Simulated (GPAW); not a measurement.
The system is BeSe.

```
CELL_PARAMETERS angstrom
0.00000 2.53500 2.53500
2.53500 0.00000 2.53500
2.53500 2.53500 0.00000
ATOMIC_POSITIONS crystal
Se 0.75000 0.75000 0.75000
Be 0.00000 0.00000 0.00000
```

* Program: GPAW 26.7.0
* Task: single point
* Functional: PBE
* Potentials or basis: GPAW PAW data sets (gpaw-data 1.2.1)
* Cutoff: 800 eV
* Basis: pw
* k mesh: 9 × 9 × 9
* Occupations: fermi-dirac, width 0.05 eV
* Spin: no spin polarisation

On this cell: pressure 5.9 GPa; largest force zero by symmetry; band gap on the k mesh 2.61 eV, indirect (least direct gap 4.70 eV).

The same run follows on a disturbed copy (atoms moved at random, drawn with an rms of 0.05 Å):

```
CELL_PARAMETERS angstrom
0.00000 2.53500 2.53500
2.53500 0.00000 2.53500
2.53500 2.53500 0.00000
ATOMIC_POSITIONS crystal
Se 0.74713 0.76402 0.73614
Be 0.00080 0.99373 0.99861
```

What changes?

The energy moves by +7.9 meV/atom; pressure 6.1 GPa; largest force 0.497 eV/Å; band gap on the k mesh 2.38 eV, indirect (least direct gap 4.46 eV).

Forces on the atoms (eV/Å):
```
Se  -0.124  0.334 -0.346
Be   0.124 -0.334  0.346
```

Stress tensor (GPa, compression positive):
```
 6.13  1.18 -1.14
 1.18  6.08  0.42
-1.14  0.42  6.07
```

Caveats: an odd mesh through Γ misses points on the zone boundary, where band edges often lie.

Cost: of two timed runs behind this (PBE single point; inputs of 2 atoms), the shorter took 16 s of wall time and the longer 2.1 min, on one thread of Intel Xeon Platinum 8259CL (Skylake/Cascade Lake). The hosts were shared with other jobs, which can slow a run.
